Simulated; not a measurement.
**LaMg: all-electron results**

```
La Mg
1.0
     3.97752    0.00000    0.00000
     0.00000    3.97752    0.00000
     0.00000    0.00000    3.97752
La Mg
1 1
Direct
  0.50000 0.50000 0.50000
  0.00000 0.00000 0.00000
```

Atom numbers follow the list: La1, Mg2.

Structure from Materials Project entry mp-1104 (possibly hypothetical), not relaxed further.

Spin–orbit coupling is left out, though it moves levels of the heavy atoms by tenths of an eV or more.

Methods: DFT, PBEsol, all-electron LAPW, scalar-relativistic; DFT, PBEsol, PAW with the program's default frozen-core files, scalar-relativistic.

For LAPW: a Γ-centred 8×8×8 k mesh, Fermi–Dirac smearing of 0.08 eV, basis error target 0.25 meV/atom, no spin polarisation. PAW takes a cutoff of 420 eV at this cell (files made with PBE, cores remade for this functional). The runs share mesh, smearing and spin set-up. Values come from LAPW unless marked.

```json
{
  "Band gap": "none: with an odd electron count and no spin polarisation the bands can't all be full, a metal in this set-up (spin order or a larger cell could open a gap)",
  "Löwdin charges (with 0.25 e of the cell spilling out of the atomic basis, so their sizes and signs hang on that basis)": "La1 -0.77, Mg2 1.03 e",
  "Volume per atom": "31.46 Å³"
}
```

(1) Give the computed value. Density of states at the Fermi level (0.2 eV bin).

(2) Bader charges (from the PAW run): what does the calculation give?

(3) Give the computed value. Pressure at this cell.

## Answers

(1) 2.46 states/eV per cell.

(2) La1 +0.39, Mg2 -0.39 e.

(3) -1.61 GPa.

Run times: two timed runs behind this (inputs of 2 atoms) needed 15 s of wall time each, on one thread (processor not recorded). Launch command: `dft run input.yaml --threads 1 --pin off --max-ram 2048MiB --backend cpu --events-out ev --progress --plain --runs-dir out`. The program was a development build.
